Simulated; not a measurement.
# LaFeAsO (P4/nmm): equation of state

An exercise on one series of results from a longer session: the logs are not shown, and one member is left open.

Method: DFT PBE, scalar-relativistic, plane waves, PAW.

Spin polarisation is switched off on purpose; where the compound carries moments, volume, stiffness and gap are then not the real material's.

## The starting structure

It takes space group P4/nmm (No. 129, tetragonal). The conventional cell has a = 4.017 Å, b = 4.017 Å, c = 8.640 Å, α = 90.00°, β = 90.00°, γ = 90.00°. La (site symmetry 4mm) has 4 O at 2.37 Å as nearest neighbours. Fe (site symmetry -4m2) is surrounded by 4 As at 2.34 Å. As (site symmetry 4mm) is surrounded by 4 Fe at 2.34 Å. Around O (site symmetry -4m2) lie 4 La at 2.37 Å.

As a file:

```
La Fe As O
1.0
     4.01695    0.00000    0.00000
     0.00000    4.01695    0.00000
     0.00000    0.00000    8.64012
La Fe As O
2 2 2 2
Direct
  0.50000 0.00000 0.14504
  0.00000 0.50000 0.85496
  0.00000 0.00000 0.50000
  0.50000 0.50000 0.50000
  0.50000 0.00000 0.63832
  0.00000 0.50000 0.36168
  0.00000 0.00000 0.00000
  0.50000 0.50000 0.00000
```

This cell comes from an earlier session at PBE: 17.427 Å³/atom at 0.00 GPa, on a 8×8×4 mesh.

Volume factors to run: 0.980, 1.020, 0.960, 1.040.

Set-up of the first run:

Input file input.yaml:

```yaml
crystal:
  lattice:
    - [3.9899877049, 0.0, 0.0]
    - [0.0, 3.9899877049, 0.0]
    - [0.0, 0.0, 8.5821266479]
  atoms:
    - { symbol: La, position: [0.5, 0.0, 0.1450394972] }
    - { symbol: La, position: [0.0, 0.5, 0.8549605028] }
    - { symbol: Fe, position: [0.0, 0.0, 0.5] }
    - { symbol: Fe, position: [0.5, 0.5, 0.5] }
    - { symbol: As, position: [0.5, 0.0, 0.6383171207] }
    - { symbol: As, position: [0.0, 0.5, 0.3616828793] }
    - { symbol: O, position: [0.0, 0.0, 0.0] }
    - { symbol: O, position: [0.5, 0.5, 0.0] }
basis:
  ecutwfc: 420
  ecutrho_ratio: 4
kpoints:
  mp_grid: { grid: [8, 8, 4] }
hamiltonian:
  xc: pbe
scf:
  occupations: { method: gaussian, width: 0.05 }
output:
  forces: true
  stress: true
  eigenvalues: true
relax:
  f_tol: 0.01
  max_steps: 40
  cell: { stress_tol: 0.1, fix: [volume] }
```

The run is started by

```console
dft run input.yaml --threads 2 --pin off --max-ram 5120MiB --backend cpu --events-out ev --progress --plain --runs-dir out
```

Among the steps run: Scaling the volume by 0.980; Scaling the volume by 1.020; Volume × 0.960; Scaling the volume by 1.040.

One of the session's tables, all rows but one given; the rest of the session is left out.

It belongs to the step «The fit». 

```
volume (Å³/atom)  energy (meV/atom)  pressure (GPa)
          16.730               8.51            4.07
          17.078               2.05            1.93
          17.427               0.00            0.00
          17.776                  ?               ?
          18.124               7.34           -3.25
```

Q: Estimate the row for volume (Å³/atom) = 17.776 from the others.

Worked estimate for «energy (meV/atom)». A straight line through the neighbours (17.427, 0.00) and (18.124, 7.34) gives 0.00 + (7.34 − 0.00) × (17.776 − 17.427) / (18.124 − 17.427) = 3.68; a parabola fitted to 3 rows on both sides gives 1.77.

**Answer.** energy (meV/atom): 1.91; pressure (GPa): -1.72. In «energy (meV/atom)» the line misses by +1.77 and the parabola by -0.14.

Timing: 5 of the runs behind this (inputs of 8 atoms) took 74 to 91 s of wall time each (median 78 s), on 2 threads of Intel Xeon Platinum 8488C (Sapphire Rapids). The hosts were shared, and the program was a development build.
